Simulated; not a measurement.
Crystal: SnAu (Yuanjiangite).

```
CELL_PARAMETERS angstrom
4.31400 0.00000 0.00000
-2.15700 3.73603 0.00000
0.00000 0.00000 5.51200
ATOMIC_POSITIONS crystal
Au 0.00000 0.00000 0.50000
Au 0.00000 0.00000 0.00000
Sn 0.66667 0.33333 0.75000
Sn 0.33333 0.66667 0.25000
```

```yaml
Program: an electronic-structure code
Task: relaxation of cell and atoms
Functional: PBE
Dispersion: D4
Potentials_or_basis: built-in PAW
Cutoff: "420 eV (not typed: the program's choice for these potentials)"
k_mesh: 7 × 7 × 5
Occupations: fermi-dirac, width 0.05 eV
Spin: no spin polarisation
```

At the start: volume 22.21 Å³/atom.

Problem. Where does the relaxation end?

Solution. It ends after 4 steps and the volume is 22.95 Å³/atom (+3.3 %); space group P6_3/mmc (No. 194, to 0.05 Å).

The path:
```csv
step,energy change (eV),largest force (eV/Å),volume (Å³)
1,0.0000,0.0000,88.84
2,-0.0295,0.0000,91.76
3,-0.0295,0.0000,91.80
4,-0.0306,0.0000,91.80
```

Final structure:
```xyz
4
Lattice="4.3439 0.0000 0.0000 -2.1719 3.7619 0.0000 0.0000 0.0000 5.6176" Properties=species:S:1:pos:R:3 pbc="T T T"
Au    0.0000    0.0000    2.8088
Au    0.0000    0.0000    0.0000
Sn    2.1719    1.2540    4.2132
Sn    0.0000    2.5079    1.4044
```

Caveat: the plane-wave basis is chosen anew once the cell has moved, so the energies of steps on either side of that aren't comparable; pairwise dispersion overbinds metals, which lowers pressure and volume.

Time and hardware: the PBE+D4 cell relaxation behind this (4 atoms in its input) took 13 s of wall time on 2 threads of Intel Xeon Platinum 8259CL (Skylake/Cascade Lake), with a peak memory of 0.5 GiB. The command was `dft run input.yaml --threads 2 --pin off --max-ram 5632MiB --backend cpu --events-out ev --progress --plain --runs-dir out`. The host was shared, so the time is rough. The program was a development build.
